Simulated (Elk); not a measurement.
Wanted: an ASE script for an Elk 11.2.3 (patched build) run.

```yaml
Task: equation of state
Functional: RPBE
Dispersion: D4
Potentials_or_basis: APW+lo converged
rgkmax: 10
k_mesh: 8 × 8 × 8
Occupations: fermi-dirac, width 0.05 eV
Spin: no spin polarisation
Muffin-tin_radii: Se 2.17, Zn 2.17 bohr
gmaxvr: 20
lmaxapw: 10
lmaxo: 8
nrmtscf: 1.5
nxlo: 2
lorbcnd: yes
nempty: 8
epspot: 1e-06
epsengy: 1e-05
maxscl: 120
tforce: yes
```

ZnSe (Stilleite):

```
Se Zn
1.0
     0.00000    2.83380    2.83380
     2.83380    0.00000    2.83380
     2.83380    2.83380    0.00000
Se Zn
1 1
Cartesian
  4.2507 4.2507 4.2507
  0.0000 0.0000 0.0000
```

One way to write it, as run:

run.py

```python
from ase import Atoms
from dftd3.ase import DFTD3
from dftd4.ase import DFTD4
from ase.calculators.elk import ELK, ElkProfile

atoms = Atoms(['Se', 'Zn'],
              cell=[[0.0000000000, 2.8338000000, 2.8338000000],
                    [2.8338000000, 0.0000000000, 2.8338000000],
                    [2.8338000000, 2.8338000000, 0.0000000000]],
              scaled_positions=[[0.7500000000, 0.7500000000, 0.7500000000],
                                [0.0000000000, 0.0000000000, 0.0000000000]],
              pbc=True)
params = {
    'tasks': [[0]],
    'xctype': [100, 117, 130],
    'ngridk': [8, 8, 8],
    'rgkmax': 10.0,
    'gmaxvr': 20.0,
    'lmaxapw': 10,
    'lmaxo': 8,
    'nrmtscf': 1.5,
    'nxlo': 2,
    'lorbcnd': True,
    'nempty': 8,
    'epspot': 1e-06,
    'epsengy': 1e-05,
    'maxscl': 120,
    'stype': 3,
    'swidth': 0.001837466,
    'tforce': True,
}
atoms.calc = ELK(profile=ElkProfile(command="elk", sppath="./"), directory=".", **params)
print("forces (eV/A)")
print(atoms.get_forces().round(5))
print("energy (eV)", atoms.get_potential_energy())
for name, calc in [('D3', DFTD3(method='rpbe', damping='d3zero')), ('D3(BJ)', DFTD3(method='rpbe', damping='d3bj')), ('D4', DFTD4(method='rpbe'))]:
    copy = atoms.copy()
    copy.calc = calc
    print("dispersion", name, "energy (eV)", copy.get_potential_energy())
print("Fermi level (eV)", atoms.calc.get_fermi_level())
```

Potentials or basis: APW+lo converged.

Launch:

```bash
$ OMP_NUM_THREADS=2 python run.py
```

Results of the run:

The equilibrium volume is 22.48 Å³/atom and the bulk modulus is 62 GPa. The pressure derivative of the bulk modulus is 4.6.

Run time: 21 min on 2 threads of Arm Neoverse V1, on a shared host.
